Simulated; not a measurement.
## ZrIr, space group Pm-3m: an all-electron LAPW single point

Run with the program's Python interface.

`zrir.xyz`
```text
2
Lattice="3.318 0.0 0.0 0.0 3.318 0.0 0.0 0.0 3.318" Properties=species:S:1:pos:R:3 pbc="T T T"
Zr    1.65900000    1.65900000    1.65900000
Ir    0.00000000    0.00000000    0.00000000
```

`zrir.py`:
```python
'''ZrIr with all its electrons on LAPW.'''

import dft as az

structure = az.Crystal.from_extxyz('zrir.xyz')

calculation = (
    structure.calculation()
    .functional('PBEsol')
    .kpoints(8, 8, 8, center='gamma')  # sampling of the Brillouin zone
    .occupations('Methfessel-Paxton', width=0.15)
    .pseudopotentials('all_electron', lapw=True)
    .band_table()
)
def show(event):
    row = event['data']
    if event['event'] == 'scf_iter' and row.get('harris_foulkes_ev') is not None:
        print(f'  iteration {row["iter"]:3d}  Harris-Foulkes {row["harris_foulkes_ev"]:.5f} eV  residual {row["dr2_ev"]:.2e}')


outcome = calculation.session().plan().execute(on_event=show)
report = outcome.report

print(f'free energy      {report["free_energy_ev"]:.5f} eV')
print(f'per atom         {report["free_energy_ev"] / len(outcome.lattice.sites):.5f} eV')
print(f'SCF iterations   {report["n_iterations"]}  (converged: {report["converged"]})')

edges = report.get('band_edges_ev')
if edges:
    print(f'band edges on the mesh: {edges[0]:.3f} and {edges[1]:.3f} eV, gap {edges[1] - edges[0]:.3f} eV')
else:
    print('no band edges reported (a metal, or a gap too narrow for this smearing); Fermi level', round(report['fermi_energy_ev'], 3), 'eV')

errors = report['lapw_basis_errors']
print(f'estimated basis error {1000 * errors["total_ev_per_atom"]:.3f} meV/atom, target {1000 * errors["basis_error_target_ev_per_atom"]:.3f}')
for sphere in errors['spheres']:
    print(f'  {sphere["species"]:2s} muffin-tin radius {sphere["muffin_tin_radius_ang"]:.3f} A, core shells {sphere["core_shells"]}')
```

```console
$ python zrir.py
  iteration   1  Harris-Foulkes -582763.52648 eV  residual 9.50e-01
  iteration   2  Harris-Foulkes -582763.21843 eV  residual 6.09e-02
  iteration   3  Harris-Foulkes -582763.22081 eV  residual 2.90e-01
  iteration   4  Harris-Foulkes -582763.16207 eV  residual 2.23e-02
  iteration   5  Harris-Foulkes -582763.16200 eV  residual 7.40e-04
  iteration   6  Harris-Foulkes -582763.16046 eV  residual 1.14e-04
  iteration   7  Harris-Foulkes -582763.16044 eV  residual 4.32e-05
  iteration   8  Harris-Foulkes -582763.16044 eV  residual 1.02e-05
  iteration   9  Harris-Foulkes -582763.16044 eV  residual 1.27e-07
  iteration  10  Harris-Foulkes -582763.16044 eV  residual 5.71e-09
free energy      -582763.16044 eV
per atom         -291381.58022 eV
SCF iterations   10  (converged: True)
no band edges reported (a metal, or a gap too narrow for this smearing); Fermi level 22.421 eV
estimated basis error 0.058 meV/atom, target 0.250
  Zr muffin-tin radius 1.384 A, core shells 3
  Ir muffin-tin radius 1.489 A, core shells 8
```

Notes:
- All-electron totals depend on functional, relativistic treatment and basis; only differences at equal settings carry meaning.
- Spin is left out of this run.
- For a metal this k-point mesh is coarse: on a finer one energies can move by several to tens of meV an atom and pressures by half a GPa or more, differences at one mesh by less.
- The zero of the levels is a convention of the potentials, so an absolute Fermi energy is no work function.
- The structure is a deposited one; some such entries were measured under pressure or heat, so a shift against it needn't be the functional's error alone.
- Gaps and levels are Kohn-Sham values on a finite set of k-points, without spin-orbit coupling.
- The whole script took 17 s on 1 thread of Arm Neoverse V2, on a shared host, peak memory 0.45 GiB.

(Lines on the test bed's own set-up are left out of the output.)
